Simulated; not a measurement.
# AgBr: what symmetry allows forces and stress to be

```yaml
crystal:
  lattice:
    - [0.00000, 2.87070, 2.91399]
    - [2.87070, 0.00000, 2.91399]
    - [2.87070, 2.87070, 0.00000]
  atoms:
    - { symbol: Ag, position: [0.51732, 0.51732, 0.48268] }
    - { symbol: Br, position: [0.98268, 0.98268, 0.01732] }
```

Level of theory: DFT PBEsol, scalar-relativistic, plane waves, PAW.

Plane waves to 420 eV, a k mesh through Γ of 10×10×10 on the computed 2-atom cell and Gaussian smearing (0.05 eV); no spin polarisation.

This distorted cell has space group I4mm, with 8 operations.

Without a calculation: in which directions can each atom feel a force?

A force must be left unchanged by every operation that keeps its atom in place, so it lies in the space that those operations leave fixed. Atoms that the group maps onto each other feel forces of one size.
```json
{"atom": "Ag1", "site symmetry": "4mm", "operations at the site": "8", "equivalent to atom": "1", "allowed force (Cartesian)": "along (0.00, 0.00, 1.00)"}
{"atom": "Br2", "site symmetry": "4mm", "operations at the site": "8", "equivalent to atom": "2", "allowed force (Cartesian)": "along (0.00, 0.00, 1.00)"}
```

That leaves 2 independent force components of 6, tied by 1 condition that the forces sum to zero, so 1 remains. A relaxation in this cell that keeps the symmetry moves the atoms in these directions alone.

And the stress tensor?

It must be invariant under the point group, which leaves 2 independent components: yz, xz, xy vanish; xx = yy.

Do the computed values obey this?

Yes. Forces (eV/Å):
```
Ag1  0.000  0.000 -0.169
Br2  0.000  0.000  0.169
```

Stress (GPa, compression positive, xx yy zz yz xz xy): -2.16 -2.16 -0.92 0.00 0.00 0.00. The program imposes the same operations on density, forces and stress, so this confirms the analysis and is no independent test of the calculation.

Timing: the PBEsol single point behind this (2 atoms in its input) took 17 s on one thread (processor not recorded). Command: `dft run input.yaml --threads 1 --pin off --max-ram 1331MiB --backend cpu --events-out ev --progress --plain --runs-dir out`. The program was a development build.
